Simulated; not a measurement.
MgZnO2 under changes of volume

One of the cells (12.324 Å³/atom); the others are scaled copies at fixed shape and fractional positions:

```xyz
4
Lattice="3.3057 0.0000 0.0000 -1.6529 2.8628 0.0000 0.0000 0.0000 5.2091" Properties=species:S:1:pos:R:3 pbc="T T T"
Zn    1.6529    0.9543    0.0166
Mg    0.0000    1.9085    2.5876
O     1.6529    0.9543    2.0281
O     0.0000    1.9085    4.5982
```

The cell comes from a database or a generator and needn't be the stable form of this composition.

- Program: an electronic-structure code
- Functional: PBE
- Potentials or basis: built-in PAW
- Cutoff: 420 eV (not typed: the program's choice for these potentials)
- k mesh: 9 × 9 × 5
- Occupations: fermi-dirac, width 0.05 eV
- Spin: no spin polarisation

| volume (Å³/atom) | energy over the lowest point (meV/atom) | pressure (GPa) | gap on the mesh (eV) | largest force (eV/Å) |
| --- | --- | --- | --- | --- |
| 11.585 | 15.21 | 7.7 | 1.87 | 0.059 |
| 11.831 | 5.80 | 4.6 | 1.82 | 0.032 |
| 12.078 | 0.84 | 1.8 | 1.77 | 0.023 |
| 12.324 | 0.00 | -0.7 | 1.72 | 0.033 |
| 12.571 | 2.80 | -2.9 | 1.68 | 0.042 |
| 12.817 | 8.93 | -5.0 | 1.63 | 0.062 |
| 13.064 | ? | ? | ? | ? |

What does the run at 13.064 Å³/atom give?

Energy over the lowest point 18.02 meV/atom; pressure -6.8 GPa; gap on the mesh 1.58 eV; largest force 0.079 eV/Å.

Worked out: A Birch-Murnaghan fit of order 3 (a polynomial in V^(-2/3)) to the other rows has its minimum at 12.26 Å³/atom with B0 = V·E''(V) = 122 GPa and B' = 4.0 at fixed shape and positions, which overstates the stiffness. It gives 18.09 meV/atom at 13.064 Å³/atom, against the run's 18.02, and -dE/dV = -6.9 GPa, against -6.8. A straight line through the other rows of the gap, of slope -2.36 eV per unit of ln V (its deformation potential), extrapolates to 1.59 eV, against the run's 1.58.

Energies are extrapolated to zero smearing.

Caveats: odd divisions of the mesh miss points on the zone boundary, where band edges often lie, so the gap on the mesh can be too wide.

Cost: 7 timed runs behind this (PBE single point; inputs of 4 atoms) took 1.2 to 1.8 s of wall time each (median 1.4 s), on 2 threads of Intel Xeon 6975P-C (Granite Rapids). Launch command: `dft run input.yaml --threads 2 --pin off --max-ram 5120MiB --backend cpu --events-out ev --progress --plain --runs-dir out`. The hosts were shared with other jobs. The program was a development build.
